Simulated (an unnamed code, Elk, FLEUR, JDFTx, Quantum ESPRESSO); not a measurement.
## C: 7 runs at one level of theory

```
C
1.0
     0.00000    1.78337    1.78337
     1.78337    0.00000    1.78337
     1.78337    1.78337    0.00000
C
2
Direct
  0.75000 0.75000 0.75000
  0.50000 0.50000 0.50000
```

Alike in all runs: task equation of state; functional PBEsol; k mesh 13 × 13 × 13; occupations fermi-dirac, width 0.05 eV; no spin polarisation; no spin-orbit coupling.

```tsv
program and potentials	plane-wave cutoff (eV)	notes	equilibrium volume (Å³/atom)	bulk modulus (GPa)
Elk, all-electron APW+lo, large basis	-	-	5.61	450.5
JDFTx, PseudoDojo-SR-PBEsol-0.4.1-standard with smoothed tails	1116	-	5.63	449.0
Quantum ESPRESSO, GBRV 1.5 PBEsol	612	-	?	?
unnamed code, all-electron LAPW, scalar-relativistic	-	-	5.61	450.3
JDFTx, PseudoDojo-SR-PBEsol-0.4.1-standard	1116	-	5.63	449.2
FLEUR, all-electron, FLAPW	-	-	5.61	450.2
Quantum ESPRESSO, PseudoDojo 0.4.1 SR PBEsol standard	1116	-	5.63	449.2
```

**Question.** Estimate from the other rows what the run with Quantum ESPRESSO, GBRV 1.5 PBEsol gave.

**Answer.** Equilibrium volume 5.62 Å³/atom; bulk modulus 448.6 GPa. The other rows, which needn't bracket it: equilibrium volume 5.61 to 5.63; bulk modulus 449.0 to 450.5.

The unnamed code was a development build. The version of Quantum ESPRESSO was 7.5.
